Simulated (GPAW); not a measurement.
Runs of GPAW 26.7.0 on AgBr. The structure is cubic, space group Fm-3m (No. 225). Conventional cell: a = 5.740 Å, b = 5.740 Å, c = 5.740 Å, α = 90.00°, β = 90.00°, γ = 90.00°. Ag (site symmetry m-3m) is surrounded by 6 Br at 2.87 Å. Br (site symmetry m-3m) has 6 Ag at 2.87 Å as nearest neighbours. 

```tsv
task	level	potentials or basis	spin	cell	k mesh	eigensolver	optimizer	fmax	max steps	convergence	gap on the mesh (eV)	pressure (GPa)	relaxed volume (Å³/atom)
relaxation of cell and atoms	BLYP	PAW data sets generated in the run's folder for this functional, pw	off	relaxed	8 × 8 × 8	davidson	BFGS	0.05 eV/Å	60	density=1e-05 forces=0.0001	0.74	0.1	27.09
band structure	r2SCAN	GPAW PAW data sets (gpaw-data 1.2.1), pw	off	as given	8 × 8 × 8	-	-	-	-	-	1.25	1.4	-
band structure	BLYP	PAW data sets generated in the run's folder for this functional, pw	off	as given	8 × 8 × 8	davidson	-	-	-	-	0.71	(a)	-
relaxation of cell and atoms	BLYP+D3(BJ)	PAW data sets generated in the run's folder for this functional, pw	off	relaxed	8 × 8 × 8	davidson	BFGS	0.05 eV/Å	100	density=1e-05 forces=0.0001	0.71	0.0	23.88
relaxation of cell and atoms	revPBE+D3(BJ)	the program's PAW data sets (release 1.2.1) made for this functional, pw	off	relaxed	8 × 8 × 8	-	FIRE	0.01 eV/Å	60	density=1e-05 forces=0.0001	0.78	-0.1	23.43
relaxation of cell and atoms	revPBE+D4	the program's PAW data sets (release 1.2.1) made for this functional, pw	off	relaxed	8 × 8 × 8	-	LBFGS	0.02 eV/Å	40	density=1e-05 forces=0.0001	0.78	0.0	-
band structure	r2SCAN	GPAW PAW data sets (gpaw-data 1.2.1), pw	SOC, no magnetisation	as given	6 × 6 × 6	-	-	-	-	-	(b)	1.4	-
relaxation of cell and atoms	PBEsol+D4	PAW data sets generated in the run's folder for this functional, pw	off	relaxed to -1 GPa	8 × 8 × 8	-	FIRE	0.05 eV/Å	40	density=1e-05 forces=0.0001	0.48	-1.2	-
```

Alike in all rows: cutoff (eV) 600; smearing fermi-dirac 0.05 eV.

Q: Estimate the missing entries.

A: (a) 6.3; (b) 1.17.

Caveats: the real-space grid changes only in steps as the cell moves (some runs); the PAW data sets were made with another functional, which shifts forces and pressure a little (some runs); the volume moved by +15 % from the deposited cell, more than functionals usually miss (some runs); the relaxation stopped at its first step, so nothing moved (some runs); spin-orbit coupling was added after a scalar SCF, so levels and gaps hold it while energy, forces, pressure and moments don't (some runs); this program's spin-orbit splittings come out too wide for heavy elements (some runs).

A k mesh can miss the band edges, and rows without SOC leave out spin-orbit coupling on Ag, Br.

Runs at the PBE level aren't shown here.

Wall time of the runs with 2 atoms in the input: revPBE+D4 cell relaxation, 23 s; BLYP band structure, 55 s; BLYP+D3(BJ) cell relaxation, 56 s; BLYP cell relaxation, 79 s; revPBE+D3(BJ) cell relaxation, 91 s; r2SCAN band structure (2 runs), 2.6 to 3.2 min each; PBEsol+D4 cell relaxation, 3.2 min. They ran on one thread of Arm Neoverse V1. The times give a sense of scale, and aren't a controlled comparison. The hosts were shared with other jobs.
